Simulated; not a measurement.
**CaH2O2: stationary points along a deformation path**

Level of theory: DFT PBE+D3(BJ), scalar-relativistic, plane waves, PAW. Cutoff 420 eV, Γ-centred 9×9×6 k-points, Gaussian smearing of 0.05 eV. No spin polarisation. Energies are free energies at this smearing, counted from the undisturbed cell; pressure is positive in compression.

The undisturbed cell (as given, not relaxed at this level; it stands at 2.2 GPa, and it needn't be the usual structure):

```
Ca H O
1.0
     3.58900    0.00000    0.00000
    -1.79450    3.10817    0.00000
     0.00000    0.00000    4.91100
Ca H O
1 2 2
Cartesian
  0.0000 0.0000 0.0000
  0.0000 2.0721 2.8209
  1.7945 1.0361 2.0901
  0.0000 2.0721 3.7633
  1.7945 1.0361 1.1477
```

At fixed volume and fractional coordinates, lengths along (0.000, 0.000, 1.000) are scaled against those across it; ρ is that ratio over its starting value. V = 10.957 Å³/atom. Δσ is the stress along the axis less the mean stress across it (compression positive).

```csv
ρ,ΔE (meV/atom),Δσ (GPa),space group
0.800,402.5,75.38,P-3m1
0.850,223.3,54.63,P-3m1
0.920,70.9,30.29,P-3m1
0.960,23.9,18.31,P-3m1
1.000,0.0,7.46,P-3m1
1.050,-2.8,-4.79,P-3m1
1.100,19.1,-15.80,P-3m1
1.200,120.2,-34.85,P-3m1
1.300,276.9,-50.84,P-3m1
```

Q: How does the stress give the slope of the energy, and where is the energy stationary?

A: Along the path d ln(length) is 2/3 d ln ρ on the axis and −1/3 d ln ρ across it, so dE/d ln ρ = −(2/3) V Δσ: the energy falls with ρ where Δσ is positive. Δσ vanishes or changes sign between ρ = 1.000 and 1.050, a minimum (near 1.03 by linear interpolation). Pairs of stationary points between two samples would go unseen, and could change a minimum read from distant neighbours into a maximum.

Q: Integrate that slope from ρ = 1 to 0.850 by the trapezoid rule.

A: With V/N in Å³ and 1 eV/Å³ = 160.2 GPa the slopes at ρ = 1.000, 0.960, 0.920, 0.850 are -340, -835, -1381, -2491 meV/atom per unit of ln ρ. The steps add 24.0 + 47.2 + 153.2 = 224.3 meV/atom, against 223.3 from the energies; the trapezoid rule misses the curvature of the slope within each step.

Q: Is the start the lowest point of the path?

A: No: ρ = 1.050 lies 2.8 meV/atom lower, with no sampled rise above the start on the way. Volume and inner coordinates are held, so a relaxed structure there would lie lower still.

Forces appear on the atoms along this scan, and letting them relax would lower the energy and soften the response.

Time and hardware: 9 of the runs behind this (PBE+D3(BJ) single point; inputs of 5 atoms) took 2.5 to 2.8 s of wall time each (median 2.7 s), on one thread (processor not recorded). The program was a development build.
